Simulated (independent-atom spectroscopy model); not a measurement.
Simulated ion backscattering from a thin film (Rutherford cross sections with L'Ecuyer screening, mean atomic weights, no energy loss or resonances); ideal resolution, and atoms about as light as the ion give no peak. Conditions: 1 MeV ⁴He ions, scattering angle 150°.

**Question.** Which composition gives this spectrum?

```
energy (keV)  relative intensity
         849               100.0
         871                68.9
```

In this model the signal per atom, relative to the largest, is 0.726 for the peak at 849, 1.00 for the peak at 871.

A. Zr₂Ag
B. ZrAg₂
C. ZrAg
D. Zr₃Ag

**Answer.** A. Assignments: 849 Zr, 871 Ag. Intensity over signal per atom gives Zr 100.0/0.726 ≈ 140, Ag 68.9/1.00 ≈ 69, in the ratio 2 : 1.
